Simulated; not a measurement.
Zn2SeS: the effect of functional

Zn2SeS:

```
Se Zn S
1.0
     1.95375    1.12800    6.38365
    -1.95375    1.12800    6.38365
     0.00000   -2.25600    6.38365
Se Zn S
1 2 1
Direct
  0.62453 0.62453 0.62453
  0.49638 0.49638 0.49638
  0.00374 0.00374 0.00374
  0.12535 0.12535 0.12535
```

The cell comes from a database or a generator and needn't be the stable form of this composition.

Alike in all runs:

```yaml
Program: an electronic-structure code
Task: band structure
Potentials_or_basis: all-electron LAPW, scalar-relativistic
Basis_error_allowed: 0.002 eV/atom
k_mesh: 8 × 8 × 8
Occupations: fermi-dirac, width 0.05 eV
Spin: no spin polarisation
```

One run gave: gap on the mesh 2.05 eV; pressure 0.1 GPa; largest force 0.02 eV/Å. Which functional did it use?
A. PBEsol
B. LDA
C. r2SCAN

C.

```csv
functional,cutoff,gap on the mesh (eV),pressure (GPa),largest force (eV/Å)
PBEsol,296 eV,1.37,-1.1,0.02
LDA,297 eV,1.25,-3.6,0.01
r2SCAN,296 eV,2.05,0.1,0.02
```

A k mesh can miss the band edges.

Not every run made on this cell is shown here.

Wall times with 4 atoms in the input: LDA band structure, 86 s; PBEsol band structure, 88 s; r2SCAN band structure, 95 s. They ran on 2 threads of Arm Neoverse V1. The times give a sense of scale, and aren't a controlled comparison. The hosts were shared, and the program was a development build.
